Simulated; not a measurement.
EuFe2P2:

```
CELL_PARAMETERS angstrom
-1.88799 1.88799 5.40115
1.88799 -1.88799 5.40115
1.88799 1.88799 -5.40115
ATOMIC_POSITIONS crystal
Eu 0.00000 0.00000 0.00000
Fe 0.25000 0.75000 0.50000
Fe 0.75000 0.25000 0.50000
P 0.34931 0.34931 0.00000
P 0.65069 0.65069 0.00000
```

The cell is a database's computed one.

Program: an electronic-structure code. Alike in all runs: task single point; level PBEsol; potentials or basis built-in PAW; cell as given; k mesh 10 × 10 × 10; cutoff (eV) 420; smearing fermi-dirac 0.05 eV. Hardware: 2 threads of Arm Neoverse V2 (shared host).

Task: Order these runs on this cell by their wall time, lowest first.
A. spin collinear, ferromagnetic start
B. spin off
C. spin collinear, ferrimagnetic start

Result: B (10 s), A (41 s), C (86 s).
